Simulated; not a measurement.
A 10-atom cell of Al2O3 (R-3) from a materials database was relaxed with 3 functionals in a plane-wave code, cell and atoms free, the symmetry of the start kept (meshes: PBE 6×6×6, r2SCAN 6×6×6, PBEsol 6×6×6). Calculated for a static, non-magnetic cell.

The r2SCAN result:
```cif
data_structure
_symmetry_space_group_name_H-M 'R-3:H'
_symmetry_Int_Tables_number 148
_cell_length_a 4.8017
_cell_length_b 4.8017
_cell_length_c 13.4046
_cell_angle_alpha 90.000
_cell_angle_beta 90.000
_cell_angle_gamma 120.000
_cell_volume 267.66
loop_
_atom_site_label
_atom_site_type_symbol
_atom_site_symmetry_multiplicity
_atom_site_Wyckoff_symbol
_atom_site_fract_x
_atom_site_fract_y
_atom_site_fract_z
_atom_site_occupancy
Al1 Al 3 a 0.00000 0.00000 0.00000 1
Al2 Al 3 b 0.33333 0.66667 0.16667 1
Al3 Al 6 c 0.66667 0.33333 0.02659 1
O1 O 18 f 0.32141 0.35425 0.07485 1
```

The symmetry is R-3 (No. 148, trigonal); conventional cell a = 4.802 Å, c = 13.405 Å, 8.92 Å³ an atom. Al is surrounded by 6 O at 1.91 Å; Al is surrounded by 6 O at 1.92 Å; Al is surrounded by 6 O at 1.83–2.00 Å; O is surrounded by 4 Al at 1.83–2.00 Å.

Question: Order the functionals by the relaxed volume, smallest first.
A. r2SCAN
B. PBE
C. PBEsol

Answer: A (8.92 Å³/atom), C (9.00 Å³/atom), B (9.21 Å³/atom).

Question: How does the cell change with PBE?

Answer: a = 4.849 Å, c = 13.570 Å; the volume differs by +3.3 % from r2SCAN's. Around Al lie 6 O at 1.93 Å; around Al lie 6 O at 1.94 Å; around Al lie 6 O at 1.85–2.02 Å (further sites aren't listed).

Question: How does the cell change with PBEsol?

Answer: a = 4.814 Å, c = 13.445 Å; the volume differs by +0.8 % from r2SCAN's. Al has 6 O at 1.92 Å; Al has 6 O at 1.84–2.01 Å (further sites aren't listed).

Wall-clock times with 10 atoms in the input: PBE band structure, 3.5 s; PBEsol relaxation, 10 s; PBE relaxation, 17 s; r2SCAN relaxation, 25 s. They ran on 4 threads of Arm Neoverse V2. Launch command: `dft run input.yaml --threads 4 --pin off --max-ram 6451MiB --backend cpu --events-out ev --progress --plain --runs-dir out`. This isn't a like-for-like benchmark. The hosts were shared with other jobs. The program was a development build.
